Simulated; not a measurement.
HfPt under compression and expansion

```yaml
crystal:
  lattice:
    - [3.23000, 0.00000, 0.00000]
    - [0.00000, 3.23000, 0.00000]
    - [0.00000, 0.00000, 3.23000]
  atoms:
    - { symbol: Hf, position: [0.00000, 0.00000, 0.00000] }
    - { symbol: Pt, position: [0.50000, 0.50000, 0.50000] }
```

The geometry is COD entry 1522741, unchecked; take it as a test cell.

Spin–orbit coupling is left out, though it moves levels of the heavy atoms by tenths of an eV or more.

Levels of theory: DFT, PBEsol, all-electron LAPW, scalar-relativistic; DFT, PBEsol, PAW with the program's default frozen-core files, scalar-relativistic.

For LAPW: a Γ-centred 11×11×11 k mesh, Fermi–Dirac smearing of 0.03 eV, basis error target 1 meV/atom, no spin polarisation. PAW takes a cutoff of 420 eV at this cell (files made with PBE, cores remade for this functional). The runs share mesh, smearing and spin set-up. Plane-wave (PAW) pressures include the program's estimate of the Pulay term.

The cell above is scaled evenly, with fractional coordinates and shape held.

```json
{"V/V(cell)": "0.9400", "V (Å³/atom)": "15.838", "P, LAPW (GPa)": "30.25", "P, PAW (GPa)": "30.23", "free energy over the lowest listed, PAW (meV/atom)": "174.3"}
{"V/V(cell)": "0.9600", "V (Å³/atom)": "16.175", "P, LAPW (GPa)": "23.87", "P, PAW (GPa)": "23.85", "free energy over the lowest listed, PAW (meV/atom)": "117.5"}
{"V/V(cell)": "0.9800", "V (Å³/atom)": "16.512", "P, LAPW (GPa)": "18.19", "P, PAW (GPa)": "18.17", "free energy over the lowest listed, PAW (meV/atom)": "73.4"}
{"V/V(cell)": "0.9900", "V (Å³/atom)": "16.681", "P, LAPW (GPa)": "15.57", "P, PAW (GPa)": "15.55", "free energy over the lowest listed, PAW (meV/atom)": "55.7"}
{"V/V(cell)": "1.0000", "V (Å³/atom)": "16.849", "P, LAPW (GPa)": "13.09", "P, PAW (GPa)": "13.07", "free energy over the lowest listed, PAW (meV/atom)": "40.7"}
{"V/V(cell)": "1.0100", "V (Å³/atom)": "17.018", "P, LAPW (GPa)": "?", "P, PAW (GPa)": "?", "free energy over the lowest listed, PAW (meV/atom)": "?"}
{"V/V(cell)": "1.0200", "V (Å³/atom)": "17.186", "P, LAPW (GPa)": "8.48", "P, PAW (GPa)": "8.46", "free energy over the lowest listed, PAW (meV/atom)": "18.1"}
{"V/V(cell)": "1.0400", "V (Å³/atom)": "17.523", "P, LAPW (GPa)": "4.27", "P, PAW (GPa)": "4.24", "free energy over the lowest listed, PAW (meV/atom)": "4.8"}
{"V/V(cell)": "1.0600", "V (Å³/atom)": "17.860", "P, LAPW (GPa)": "0.41", "P, PAW (GPa)": "0.39", "free energy over the lowest listed, PAW (meV/atom)": "0.0"}
```

Problem. Fill in the row V/V(cell) = 1.0100.

Solution. P, LAPW (GPa) = 10.73, P, PAW (GPa) = 10.71, free energy over the lowest listed, PAW (meV/atom) = 28.2.

Run times: 18 timed runs behind this (inputs of 2 atoms) took 3.3 to 27 s of wall time each (median 16 s), on one thread of Intel Xeon 6975P-C (Granite Rapids). Launch command: `dft run input.yaml --threads 1 --pin off --max-ram 3072MiB --backend cpu --events-out ev --progress --plain --runs-dir out`. The hosts were shared, so the times are rough. The program was a development build.
